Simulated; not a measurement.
Computed bands of a relaxed ZnPt slab cut along (0 0 1).

Miller indices refer to the conventional cell of P4/mmm (No. 123), a = 2.877 Å, b = 2.877 Å, c = 3.525 Å, α = 90.00°, β = 90.00°, γ = 90.00°.

The slab has 6 planes, was cut to end in Pt at the top (+c) and Zn at the bottom, and its atoms stand where a relaxation without spin-orbit coupling left them. Listed are levels within 1.2 eV of the Fermi level, the 22 nearest at most. Weights are Löwdin projections on the datasets' atomic orbitals, as shares of the full norm: they are low for levels that spill into the vacuum or into shells that a dataset lacks. Two planes next to each face count as outer, 4 of 6 in all, so a level spread evenly over the slab has a weight near 0.67.

```xyz
6
Lattice="2.8773 0.0000 0.0000 0.0000 2.8773 0.0000 0.0000 0.0000 23.8133" Properties=species:S:1:pos:R:3 pbc="T T T"
Zn    1.4387    1.4387    7.5446
Pt    0.0000    0.0000    9.2238
Zn    1.4387    1.4387   11.0358
Pt    0.0000    0.0000   12.7782
Zn    1.4387    1.4387   14.6000
Pt    0.0000    0.0000   16.2575
```

Theory: DFT PBE, scalar-relativistic, plane waves, PAW.

Settings: cutoff 420 eV, Γ-centred mesh 12×12×1 on the computed 6-atom cell, Gaussian smearing of 0.10 eV; no spin polarisation. A dipole correction removes the field between periodic images along c.

Launched as
```bash
dft run input.yaml --threads 2 --pin off --max-ram 5632MiB --backend cpu --events-out ev --progress --plain --runs-dir out
```

15 s on 2 threads of AMD EPYC 9B45 (Zen 5) (shared host), peak memory 0.84 GiB

Levels at X (0.500, 0.000), in eV from the Fermi level, with weights (averaged over levels within 1.5 meV, which needn't be degenerate by symmetry):
```csv
level,outer two planes of both faces
-0.625,1.00
-0.252,0.34
-0.024,0.37
0.735,0.81
1.135,0.39
```

Levels at Γ (0.000, 0.000), in eV from the Fermi level, with weights (averaged over levels within 1.5 meV, which needn't be degenerate by symmetry):
| level | levels within 1.5 meV | outer two planes of both faces |
| --- | --- | --- |
| -0.886 | 2 | 0.93 |
| -0.848 | 1 | 0.86 |
| -0.840 | 1 | 0.00 |
| -0.169 | 1 | 1.00 |
| 0.659 | 1 | 0.25 |

Levels at M (0.500, 0.500), in eV from the Fermi level, with weights (averaged over levels within 1.5 meV, which needn't be degenerate by symmetry):
| level | levels within 1.5 meV | outer two planes of both faces |
| --- | --- | --- |
| -0.863 | 1 | 0.84 |
| -0.057 | 1 | 1.00 |
| 0.299 | 1 | 0.00 |
| 0.430 | 2 | 0.05 |
| 0.917 | 1 | 1.00 |

Bands cross the Fermi level. With 6 planes the outer ones are most of the slab, so weights don't single out surface states. The work function of the top face is 5.50 eV. Spin-orbit coupling is left out, which matters for the bands of heavy elements.
